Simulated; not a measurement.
Runs of the program on TiAs. It takes space group P6_3/mmc (No. 194, hexagonal). Conventional cell: a = 3.680 Å, b = 3.680 Å, c = 6.024 Å, α = 90.00°, β = 90.00°, γ = 120.00°. As (site symmetry -6m2) is surrounded by 6 Ti at 2.60 Å. Ti (site symmetry -3m) has 6 As at 2.60 Å as nearest neighbours. The cell is a database's computed one.

```tsv
task	level	U	cutoff (eV)	basis error allowed	gap on the mesh (eV)	pressure (GPa)	V0 of scaled cells (Å³/atom)	B0 (GPa)
density of states	PBEsol+U	Ti d U = 4 eV	244	0.002 eV/atom	none	1.5	-	-
density of states	PBEsol+U	Ti d U = 2 eV	244	0.002 eV/atom	none	-1.6	-	-
equation of state	LDA	-	-	0.002 eV/atom	-	-	16.72	138
density of states	PBEsol+U	Ti d U = 8 eV	244	0.002 eV/atom	none	11.3	-	-
band structure	LDA	-	244	0.002 eV/atom	-	(a)	-	-
single point	PBEsol	-	265	0.001 eV/atom	none	-3.5	-	-
band structure	PBEsol	-	244	0.002 eV/atom	-	-3.5	-	-
density of states	PBEsol+U	Ti d U = 6 eV	244	0.002 eV/atom	none	(b)	-	-
equation of state	PBEsol	-	-	0.001 eV/atom	-	-	17.16	(c)
```

Alike in all rows: potentials or basis all-electron LAPW, scalar-relativistic; no spin polarisation; cell as given; k mesh 8 × 8 × 5; smearing fermi-dirac 0.05 eV.

**Question.** Fill in the values left out.

**Answer.** (a) -6.7; (b) 6.3; (c) 130.

Caveats: U is the effective U less J, on atomic orbitals that reach past the spheres (some runs); U without spin polarisation on a metal has little footing (some runs); the U is typed as a test and isn't derived for this compound (some runs); the cell was scaled at fixed shape and fractional positions, which overstates the stiffness of a crystal with free parameters, most of all of layers and chains (some runs).

A k mesh can miss the band edges, and the runs leave out spin-orbit coupling on As.

A gap of «none» marks a metal or a gap under the smearing width.

Not every run made on this cell is shown here.

Time and hardware: 9 timed runs behind this (inputs of 4 atoms) took 12 to 78 s of wall time each (median 19 s), on 2 threads of various AMD EPYC, Arm Neoverse and Intel Xeon processors. For example: PBEsol single point, 12 s; PBEsol band structure, 38 s; LDA band structure, 39 s; LDA equation of state, 66 s; PBEsol equation of state, 78 s. Each time covers all that its run computed. The hosts were shared with other jobs. The program was a development build.
